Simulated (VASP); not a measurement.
# A VASP study of SnSe (optB86b-vdW): structure first, properties next

How well does optB86b-vdW reproduce what experiment finds for SnSe? The cell is relaxed first, and properties follow on it. The steps: full relaxation (optB86b-vdW), second relaxation, density, ELF and potential (optB86b-vdW), bands along the symmetry lines (optB86b-vdW), density of states (optB86b-vdW), vibrations at Γ (optB86b-vdW), volume scan with optB86b-vdW, fit for optB86b-vdW, optical spectrum (optB86b-vdW), core levels (optB86b-vdW), bands along the symmetry lines (optB86b-vdW + SOC), band structure (HSE06) and band structure (TB-mBJ). Left out of this account: 1 further run (relaxation: it shows nothing beyond the runs told). The start is a computed cell from the Materials Project.

Program: VASP 6.6.1. Level of theory: optB86b-vdW; plane waves and PAW (Sn_d, Se), in the first sound run; inputs show where later runs differ. Results are calculated unless marked as measured.

Experimental background.

“Direct observation of double valence-band extrema and anisotropic effective masses of the thermoelectric material SnSe” (2017, arxiv:1712.09198) quotes from earlier work for SnSe, orthorhombic Pnma layered (bulk crystal, 295 K): lattice constant a (a (layer stacking direction)) 11.501 Å [literature structure used as calculation input; not this paper's sample]; lattice constant b 4.153 Å [literature structure used as calculation input; not this paper's sample]; lattice constant c 4.445 Å [literature structure used as calculation input; not this paper's sample].

For SnSe, orthorhombic (GeS-type, Pnma) (exfoliated Bridgman single crystal, 300 K), “Linear dichroism of the optical properties of SnS and SnSe van der Waals crystals” (2024, arxiv:2409.17412) gives, by optical absorption: band gap (fundamental indirect gap at room temperature) 0.89 eV [room-temperature indirect absorption onset from Tauc extrapolation; 0.99 eV at 20 K].

“Topological Dirac line nodes and superconductivity coexist in SnSe at high pressure” (2016, arxiv:1608.06763) reports for SnSe, GeS-type orthorhombic (Phase I), by EOS fit to synchrotron XRD P-V data (CVT-grown SnSe in DAC, Daphne 7373 medium, 300 K): bulk modulus (B0, third-order Birch-Murnaghan) 39.8 GPa [equation-of-state fit parameter, correlated with B' and V0; no uncertainty given].

### 1. The structure

Before any relaxation, the start is as follows. It takes space group Pnma (No. 62, orthorhombic). The conventional cell has a = 11.664 Å, b = 4.126 Å, c = 4.701 Å, α = 90.00°, β = 90.00°, γ = 90.00°. Sn has 3 Se at 2.77 Å nearest. Nearest to Se lie 3 Sn at 2.77 Å. Farther neighbours and most contacts between anions are not listed.

### 2. Full relaxation (optB86b-vdW)

Properties are meant for the cell that this level of theory prefers, so cell and atoms are relaxed first (ISIF = 3) until forces and stress are small; EDIFFG sets the threshold. optB86b-vdW pairs nonlocal correlation with a less repulsive exchange of B86b form. LUSE_VDW switches on a nonlocal correlation term for dispersion.

Contents of INCAR:

```
SYSTEM = SnSe
PREC = Accurate
ENCUT = 400
EDIFF = 1E-06
NELM = 100
ISMEAR = 0
SIGMA = 0.05
LREAL = .FALSE.
ALGO = Normal
GGA = MK
AGGAC = 0
LUSE_VDW = .TRUE.
PARAM1 = 0.1234
PARAM2 = 1
LASPH = .TRUE.
NBANDS = 49
LORBIT = 11
LWAVE = .FALSE.
LCHARG = .FALSE.
KPAR = 4
IBRION = 2
NSW = 60
ISIF = 3
EDIFFG = -0.01
```

Contents of POSCAR:

```
SnSe
1.0
   11.6644585000      0.0000000000      0.0000000000
    0.0000000000      4.1262509500      0.0000000000
    0.0000000000      0.0000000000      4.7009074500
Sn Se
4 4
Direct
    0.6187868500      0.7500000000      0.3765543000
    0.8812131500      0.2500000000      0.8765543000
    0.3812131500      0.2500000000      0.6234457000
    0.1187868500      0.7500000000      0.1234457000
    0.1485530300      0.2500000000      0.5091818000
    0.6485530300      0.2500000000      0.9908182000
    0.3514469700      0.7500000000      0.0091818000
    0.8514469700      0.7500000000      0.4908182000
```

Contents of KPOINTS:

```
Automatic mesh
0
Gamma
2 6 5
0 0 0
```

PAW data sets: Sn_d and Se (PBE family, release 64).

Run with:

```bash
$ mpirun -np 4 vasp_std
```

Output:

```text
[banner, memory and clock lines left out]
running    4 mpi-ranks, on    1 nodes
 distrk:  each k-point on    1 cores,    4 groups
 distr:  one band on    1 cores,    1 groups

 POSCAR found type information on POSCAR SnSe
 POSCAR found :  2 types and       8 ions
|                                                                             |
|               ----> ADVICE to this user running VASP <----                  |
|                                                                             |
|     You have switched on vdW-DFT.                                           |
|     This routine was written and supplied by Jiri Klimes. We recommend      |
|     that you carefully read and cite the following publications:            |
|       J. Klimes, D.R. Bowler, A. Michelides                                 |
|          J. Phys.: Cond Matt. 22 022201 (2010)                              |
|       J. Klimes, D.R. Bowler, A. Michelides                                 |
|          Phys. Rev. B. 83, 195131 (2011)                                    |
|     and references therein.                                                 |
|                                                                             |

|                                                                             |
|               ----> ADVICE to this user running VASP <----                  |
|                                                                             |
|     You enforced a specific xc type in the INCAR file but a different       |
|     [... a line on the potential file left out ...]
|     I HOPE YOU KNOW WHAT YOU ARE DOING!                                     |
|                                                                             |

 LDA part: xc-table for (Slater+PW92), standard interpolation
 POSCAR, INCAR and KPOINTS ok, starting setup
 FFT: planning ... GRIDC
 FFT: planning ... GRID_SOFT
 FFT: planning ... GRID
 WAVECAR not read
 entering main loop
       N       E                     dE             d eps       ncg     rms          rms(c)
DAV:   1     0.806955772957E+03    0.80696E+03   -0.32224E+04  2504   0.176E+03
DAV:   2     0.115517347166E+03   -0.69144E+03   -0.67124E+03  2376   0.516E+02
DAV:   3    -0.724207493483E+01   -0.12276E+03   -0.11761E+03  2867   0.188E+02
DAV:   4    -0.147651499884E+02   -0.75231E+01   -0.74153E+01  2761   0.486E+01
DAV:   5    -0.150179326372E+02   -0.25278E+00   -0.25228E+00  2789   0.928E+00    0.622E+00
DAV:   6    -0.142561536861E+02    0.76178E+00   -0.14718E+00  3272   0.577E+00    0.388E+00
DAV:   7    -0.142574347048E+02   -0.12810E-02   -0.55440E-01  2964   0.251E+00    0.158E+00
DAV:   8    -0.142583780646E+02   -0.94336E-03   -0.45363E-02  3119   0.141E+00    0.344E-01
DAV:   9    -0.142590861516E+02   -0.70809E-03   -0.73380E-03  2892   0.559E-01    0.114E-01
DAV:  10    -0.142592712255E+02   -0.18507E-03   -0.84966E-04  2812   0.136E-01    0.572E-02
DAV:  11    -0.142593510671E+02   -0.79842E-04   -0.20686E-04  3307   0.804E-02    0.182E-02
DAV:  12    -0.142593409463E+02    0.10121E-04   -0.32436E-05  2976   0.291E-02    0.578E-03
DAV:  13    -0.142593422122E+02   -0.12659E-05   -0.52003E-06  2198   0.112E-02    0.173E-03
DAV:  14    -0.142593423211E+02   -0.10898E-06   -0.44075E-07  1545   0.529E-03
   1 F= -.14259342E+02 E0= -.14259342E+02  d E =-.142593E+02
 curvature:   0.00 expect dE= 0.000E+00 dE for cont linesearch  0.000E+00
 trial: gam= 0.00000 g(F)=  0.213E-01 g(S)=  0.136E-02 ort = 0.000E+00 (trialstep = 0.100E+01)
 search vector abs. value=  0.227E-01
 bond charge predicted
       N       E                     dE             d eps       ncg     rms          rms(c)
DAV:   1    -0.142687670778E+02   -0.94249E-02   -0.31132E+00  2560   0.731E+00    0.554E-01
DAV:   2    -0.142797876332E+02   -0.11021E-01   -0.13754E-01  3288   0.244E+00    0.230E-01
DAV:   3    -0.142789140615E+02    0.87357E-03   -0.21961E-03  3235   0.302E-01    0.157E-01
DAV:   4    -0.142783594904E+02    0.55457E-03   -0.96076E-04  2854   0.296E-01    0.274E-02
DAV:   5    -0.142784124031E+02   -0.52913E-04   -0.62088E-04  2638   0.190E-01    0.212E-02
DAV:   6    -0.142784103103E+02    0.20929E-05   -0.24787E-05  3331   0.341E-02    0.147E-02
DAV:   7    -0.142784096806E+02    0.62965E-06   -0.39678E-06  2086   0.126E-02
   2 F= -.14278410E+02 E0= -.14278410E+02  d E =-.190674E-01
[... from here on, the cycles between the ionic steps are left out ...]
   3 F= -.14296195E+02 E0= -.14296195E+02  d E =-.368526E-01
   4 F= -.14307240E+02 E0= -.14307240E+02  d E =-.110455E-01
   5 F= -.14327663E+02 E0= -.14327663E+02  d E =-.314683E-01
   6 F= -.14301402E+02 E0= -.14301402E+02  d E =-.520704E-02
   7 F= -.14330074E+02 E0= -.14330074E+02  d E =-.338796E-01
   8 F= -.14330099E+02 E0= -.14330099E+02  d E =-.339043E-01
   9 F= -.14332041E+02 E0= -.14332041E+02  d E =-.194132E-02
  10 F= -.14335898E+02 E0= -.14335898E+02  d E =-.579898E-02
  11 F= -.14334835E+02 E0= -.14334835E+02  d E =-.473594E-02
  12 F= -.14336866E+02 E0= -.14336866E+02  d E =-.676712E-02
  13 F= -.14338235E+02 E0= -.14338235E+02  d E =-.136844E-02
  14 F= -.14339053E+02 E0= -.14339053E+02  d E =-.218634E-02
  15 F= -.14340184E+02 E0= -.14340184E+02  d E =-.113094E-02
  16 F= -.14341129E+02 E0= -.14341129E+02  d E =-.207660E-02
  17 F= -.14341229E+02 E0= -.14341229E+02  d E =-.217651E-02
  18 F= -.14341910E+02 E0= -.14341910E+02  d E =-.680409E-03
  19 F= -.14342271E+02 E0= -.14342271E+02  d E =-.104187E-02
  20 F= -.14342295E+02 E0= -.14342295E+02  d E =-.106558E-02
  21 F= -.14342557E+02 E0= -.14342557E+02  d E =-.262177E-03
  22 F= -.14342771E+02 E0= -.14342771E+02  d E =-.476503E-03
  23 F= -.14342777E+02 E0= -.14342777E+02  d E =-.482668E-03
  24 F= -.14342930E+02 E0= -.14342930E+02  d E =-.152667E-03
  25 F= -.14342957E+02 E0= -.14342957E+02  d E =-.179156E-03
 curvature:  -1.16 expect dE=-0.121E-03 dE for cont linesearch -0.143E-06
 trial: gam= 0.16340 g(F)=  0.305E-04 g(S)=  0.738E-04 ort = 0.910E-05 (trialstep = 0.779E+00)
 search vector abs. value=  0.125E-03
 bond charge predicted
       N       E                     dE             d eps       ncg     rms          rms(c)
DAV:   1    -0.143431380593E+02   -0.18082E-03   -0.11420E-02  2866   0.499E-01    0.639E-02
DAV:   2    -0.143430735055E+02    0.64554E-04   -0.52568E-04  3149   0.221E-01    0.365E-02
DAV:   3    -0.143430226850E+02    0.50821E-04   -0.83648E-05  3349   0.829E-02    0.108E-02
DAV:   4    -0.143430233114E+02   -0.62642E-06   -0.37137E-05  2697   0.388E-02    0.400E-03
DAV:   5    -0.143430236679E+02   -0.35650E-06   -0.28520E-06  1861   0.145E-02
  26 F= -.14343024E+02 E0= -.14343024E+02  d E =-.670597E-04
 trial-energy change:   -0.000067  1 .order   -0.000066   -0.000082   -0.000050
 step:   2.0058(harm=  2.0058)  dis= 0.00122  next Energy=   -14.343063 (dE=-0.106E-03)
 reached required accuracy - stopping structural energy minimisation
```

The job ended after 22 min (4 MPI ranks of Intel Xeon 6975P-C (Granite Rapids), shared host; peak memory 2.8 GiB).

Lines that name or quote the potential files are left out of all logs, and their timing lines are given in words.

Parts of OUTCAR (step 2):

```text
ion  position               nearest neighbor table
   1  0.619  0.750  0.377-   8 2.77   6 2.77   6 2.77   3 3.64   3 3.64
   2  0.881  0.250  0.877-   6 2.77   8 2.77   8 2.77   4 3.64   4 3.64
   3  0.381  0.250  0.623-   5 2.77   7 2.77   7 2.77   1 3.64   1 3.64
   4  0.119  0.750  0.123-   7 2.77   5 2.77   5 2.77   2 3.64   2 3.64
   5  0.149  0.250  0.509-   3 2.77   4 2.77   4 2.77
   6  0.649  0.250  0.991-   2 2.77   1 2.77   1 2.77
   7  0.351  0.750  0.009-   4 2.77   3 2.77   3 2.77
   8  0.851  0.750  0.491-   1 2.77   2 2.77   2 2.77

  LATTYP: Found a simple orthorhombic cell.
 ALAT       =     4.1262509500
 B/A-ratio  =     1.1392684320
 C/A-ratio  =     2.8268902307

 Subroutine GETGRP returns: Found  8 space group operations
 (whereof  2 operations were pure point group operations)

The static configuration has the point symmetry S_2 .
 The point group associated with its full space group is D_2h.

 Found     24 irreducible k-points:

   k-points           NKPTS =     24   k-points in BZ     NKDIM =     24   number of bands    NBANDS=     49

   dimension x,y,z NGX =    80 NGY =   28 NGZ =   32
   dimension x,y,z NGXF=   160 NGYF=   56 NGZF=   64

   ENCUT  =  400.0 eV  29.40 Ry    5.42 a.u.  19.02  6.73  7.67*2*pi/ulx,y,z

   NELECT =      80.0000    total number of electrons

 k-points in reciprocal lattice and weights: Automatic mesh
   0.00000000  0.00000000  0.00000000       0.017
   0.50000000  0.00000000  0.00000000       0.017
   0.00000000  0.16666667  0.00000000       0.033
   0.50000000  0.16666667  0.00000000       0.033
   0.00000000  0.33333333  0.00000000       0.033
   0.50000000  0.33333333  0.00000000       0.033
   0.00000000  0.50000000  0.00000000       0.017
   0.50000000  0.50000000  0.00000000       0.017
   0.00000000  0.00000000  0.20000000       0.033
[...]
0.00000000  0.50000000  0.40000000       0.033
   0.50000000  0.50000000  0.40000000       0.033

 average (electrostatic) potential at core
       1-101.6513       2-101.6513       3-101.6513       4-101.6513       5 -52.8274
       6 -52.8274       7 -52.8274       8 -52.8274

 E-fermi :   5.3964

 k-point     1 :       0.0000    0.0000    0.0000
  band No.  band energies     occupation
    ...
     36       3.3419      2.00000
     37       3.6416      2.00000
     38       3.9160      2.00000
     39       4.4988      2.00000
     40       4.6558      2.00000
     41       5.7951      0.00000
     42       8.0140      0.00000
     43       8.2523      0.00000
     44       8.2701      0.00000
     45       8.4402      0.00000
    ...

 k-point     2 :       0.5000    0.0000    0.0000
  band No.  band energies     occupation
    ...
     36       3.0965      2.00000
     37       3.3792      2.00000
     38       3.3792      2.00000
     39       4.6383      2.00000
     40       4.6383      2.00000
     41       7.6623      0.00000
     42       7.6623      0.00000
     43       7.8960      0.00000
     44       7.8960      0.00000
     45       8.9164      0.00000
    ...

 k-point     3 :       0.0000    0.1667    0.0000
  band No.  band energies     occupation
    ...
     36       3.4394      2.00000
     37       3.6416      2.00000
     38       4.3503      2.00000
     39       4.5026      2.00000
     40       4.5138      2.00000
     41       5.9973      0.00000
     42       7.0884      0.00000
     43       7.9240      0.00000
     44       8.2580      0.00000
     45       8.2938      0.00000
    ...

Total vdW correction in eV:     13.7686364

  Total       -0.0297791      0.0463031     -0.0255065      0.0000000      0.0000000      0.0000000
  in kB       -0.2196687      0.3415602     -0.1881519      0.0000000      0.0000000      0.0000000
  external PRESSURE =      -0.0220868 kB  Pullay stress =       0.0000000 kB

  energy-cutoff  :      400.00
  volume of cell :      217.20
      direct lattice vectors                 reciprocal lattice vectors
    11.643664920  0.000000000  0.000000000     0.085883612  0.000000000  0.000000000
     0.000000000  4.176701956 -0.000000000     0.000000000  0.239423356  0.000000000
     0.000000000 -0.000000000  4.466116790     0.000000000  0.000000000  0.223908162

 POSITION                                       TOTAL-FORCE (eV/Angst)
 -----------------------------------------------------------------------------------
      7.20127      3.13253      1.75350         0.006286     -0.000000      0.005876
     10.26422      1.04418      3.98656        -0.006286     -0.000000      0.005876
      4.44239      1.04418      2.71262        -0.006286      0.000000     -0.005876
      1.37944      3.13253      0.47956         0.006286      0.000000     -0.005876
      1.68304      1.04418      2.34769        -0.004771      0.000000     -0.007489
      7.50487      1.04418      4.35148        -0.004771     -0.000000      0.007489
      4.13879      3.13253      0.11463         0.004771      0.000000     -0.007489
      9.96063      3.13253      2.11843         0.004771     -0.000000      0.007489
 -----------------------------------------------------------------------------------
    total drift:                               -0.000000      0.000000      0.000000

  FREE ENERGIE OF THE ION-ELECTRON SYSTEM (eV)
  ---------------------------------------------------
  free  energy   TOTEN  =       -14.3430236679 eV

  energy  without entropy=      -14.3430236679  energy(sigma->0) =      -14.34302367

Total vdW correction in eV:     13.7686443

 reached required accuracy - stopping structural energy minimisation

 total charge
# of ion       s       p       d       tot
------------------------------------------
    1        1.346   0.742   9.992  12.080
    2        1.346   0.742   9.992  12.080
    3        1.346   0.742   9.992  12.080
    4        1.346   0.742   9.992  12.080
    5        1.475   2.319   0.023   3.817
    6        1.475   2.319   0.023   3.817
    7        1.475   2.319   0.023   3.817
    8        1.475   2.319   0.023   3.817
--------------------------------------------------
tot         11.285  12.240  40.061  63.586

[... 3 further parts left out ...]
```

CONTCAR:

```
SnSe
   1.00000000000000
    11.6436649199433724    0.0000000000000000    0.0000000000000000
     0.0000000000000000    4.1767019563133845   -0.0000000000000000
     0.0000000000000000   -0.0000000000000001    4.4661167902272281
  Sn              Se
     4     4
Direct
     0.6184713294163352    0.7500000000000000    0.3926228119994967
     0.8815286705836648    0.2500000000000000    0.8926228119994962
     0.3815286705836651    0.2500000000000000    0.6073771880005038
     0.1184713294163349    0.7500000000000000    0.1073771880005034
     0.1445454362542274    0.2500000000000000    0.5256673464898696
     0.6445454362542273    0.2500000000000000    0.9743326535101304
     0.3554545637457727    0.7500000000000000    0.0256673464898696
     0.8554545637457727    0.7500000000000000    0.4743326535101304
```

The gap is read on the k-mesh alone, so it is an upper bound where the band edges lie off the mesh. The PAW data sets were made with PBE, which is usual practice but a small mismatch for other functionals. The run keeps the 8 symmetry operations of its start, so it cannot find a distortion of lower symmetry.

Step by step (22 of 26):

| step | energy less that of the first step (eV) | largest force (eV/Å) | pressure (GPa) | volume (Å³) |
| --- | --- | --- | --- | --- |
| 1 | 0.0000 | 0.2358 | -0.02 | 226.26 |
| 2 | -0.0191 | 0.1635 | -0.35 | 226.13 |
| 3 | -0.0369 | 0.0634 | -1.04 | 225.85 |
| 5 | -0.0683 | 0.0468 | -0.19 | 219.15 |
| 6 | -0.0421 | 0.0432 | 1.46 | 209.31 |
| 7 | -0.0707 | 0.0418 | 0.14 | 217.04 |
| 8 | -0.0708 | 0.0424 | 0.18 | 216.79 |
| 9 | -0.0727 | 0.0458 | 0.14 | 216.72 |
| 11 | -0.0755 | 0.0944 | -0.12 | 216.03 |
| 12 | -0.0775 | 0.0739 | -0.03 | 216.32 |
| 13 | -0.0789 | 0.0588 | 0.07 | 216.10 |
| 14 | -0.0797 | 0.0488 | 0.18 | 215.82 |
| 15 | -0.0808 | 0.0453 | 0.09 | 216.37 |
| 16 | -0.0818 | 0.0394 | -0.19 | 218.00 |
| 18 | -0.0826 | 0.0268 | -0.11 | 217.67 |
| 19 | -0.0829 | 0.0194 | -0.06 | 217.68 |
| 20 | -0.0830 | 0.0209 | -0.04 | 217.68 |
| 21 | -0.0832 | 0.0178 | 0.01 | 217.49 |
| 22 | -0.0834 | 0.0197 | 0.04 | 217.16 |
| 24 | -0.0836 | 0.0121 | 0.02 | 217.16 |
| 25 | -0.0836 | 0.0112 | -0.01 | 217.23 |
| 26 | -0.0837 | 0.0089 | 0.00 | 217.20 |

```
conventional cell, symmetrised  before   after  change
                         a (Å)  11.664  11.644  -0.2 %
                         b (Å)   4.126   4.177  +1.2 %
                         c (Å)   4.701   4.466  -5.0 %
              volume (Å³/atom)   28.28   27.15  -4.0 %
```

The atoms that moved most (Å, as changes of fractional coordinates times the final cell):

```csv
atom,dx,dy,dz,length
Se5,-0.047,0.000,0.074,0.087
Se7,0.047,0.000,0.074,0.087
Se8,0.047,0.000,-0.074,0.087
Se6,-0.047,0.000,-0.074,0.087
Sn4,-0.004,0.000,-0.072,0.072
Sn3,0.004,0.000,-0.072,0.072
Sn1,-0.004,0.000,0.072,0.072
Sn2,0.004,0.000,0.072,0.072
```

Final coordinates:

```cif
data_structure
_symmetry_space_group_name_H-M 'P 1'
_symmetry_Int_Tables_number 1
_cell_length_a 11.6437
_cell_length_b 4.1767
_cell_length_c 4.4661
_cell_angle_alpha 90.000
_cell_angle_beta 90.000
_cell_angle_gamma 90.000
_cell_volume 217.20
loop_
_atom_site_label
_atom_site_type_symbol
_atom_site_fract_x
_atom_site_fract_y
_atom_site_fract_z
_atom_site_occupancy
Sn1 Sn 0.61847 0.75000 0.39262 1
Sn2 Sn 0.88153 0.25000 0.89262 1
Sn3 Sn 0.38153 0.25000 0.60738 1
Sn4 Sn 0.11847 0.75000 0.10738 1
Se5 Se 0.14455 0.25000 0.52567 1
Se6 Se 0.64455 0.25000 0.97433 1
Se7 Se 0.35545 0.75000 0.02567 1
Se8 Se 0.85545 0.75000 0.47433 1
```

This step gave:

```
electrons                       : 80
bands                           : 49
irreducible k-points            : 24
symmetry operations             : 8
free energy (TOTEN)             : -14.34 eV
Fermi energy                    : 5.396 eV
pressure                        : -0.002209 GPa
metallic                        : no
valence top at k                : 0, 0, 0.4
conduction bottom at k          : 0, 0.3333, 0
least direct gap at k           : 0, 0.3333, 0
SCF cycles over all ionic steps : 175
gap on the k-mesh               : 0.5712 eV
least direct gap on the k-mesh  : 0.7193 eV
```

It ends with a largest force of 0.009 eV/Å and a pressure of 0.00 GPa.

[end of part 1 of 9]

[Lines on the potential files, build, host, timing and source positions are cut from VASP's logs without a mark.]

[Logs are printed without paths, hosts, clocks, repeated set-up lines and the standing remarks that a program may print on its own settings, such as how far it seeks lower states.]

[Hosts, paths, dates, database ids (printed as entryN), source tags and the programs' standing remarks are cut or masked in the printed files.]

[A measured line is paired with the nearest computed mode of its activity, which favours agreement.]

[In band tables of VASP the shares of atoms and orbitals are scaled to a sum of 1 inside the atoms' spheres.]
